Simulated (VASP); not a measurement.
A run of VASP 6.6.1 is set up as follows.

File INCAR:

```
PREC = Accurate
ENCUT = 600
EDIFF = 1E-6
ISMEAR = 0
SIGMA = 0.02
LREAL = F
LASPH = T
NELM = 100
ALGO = Normal
ISIF = 3
LWAVE = F
LCHARG = F
GGA = PS
IBRION = 2
NSW = 100
EDIFFG = -0.005
```

The input KPOINTS:

```
regular mesh
0
Gamma
  10 10 10
```

Contents of POSCAR:

```
BaO2
1.0
   -1.9190074115      1.9190074115      3.4490996334
    1.9190074115     -1.9190074115      3.4490996334
    1.9190074115      1.9190074115     -3.4490996334
Ba O
1 2
Direct
    0.0000000000      0.0000000000      0.0000000000
    0.3916642300      0.3916642300      0.0000000000
    0.6083357700      0.6083357700      0.0000000000
```

Potentials or basis: VASP PAW PBE potentials, release 64 (Ba_sv, O).

Command:

```console
$ cat potpaw_PBE.64/Ba_sv/POTCAR potpaw_PBE.64/O/POTCAR > POTCAR
$ mpirun -np 1 vasp_std > vasp.out
```

Predict the relaxed volume.

16.42 Å³/atom.

Estimate the band gap on the k mesh.

2.00 eV, direct.

Forces on the atoms (eV/Å):
```
Ba   0.000  0.000  0.000
O    0.000  0.000  0.004
O    0.000  0.000 -0.004
```

Caveat: the PAW data sets were made with another functional, which shifts forces and pressure a little; spin-orbit coupling is left out, which moves the levels of the heavy elements. As with any semilocal functional, this PBEsol gap is likely too small.

Cost: the PBEsol cell relaxation behind this (3 atoms in its input) took 3.6 min on one MPI rank of Intel Xeon 6975P-C (Granite Rapids). The host was shared with other jobs, which can slow a run.
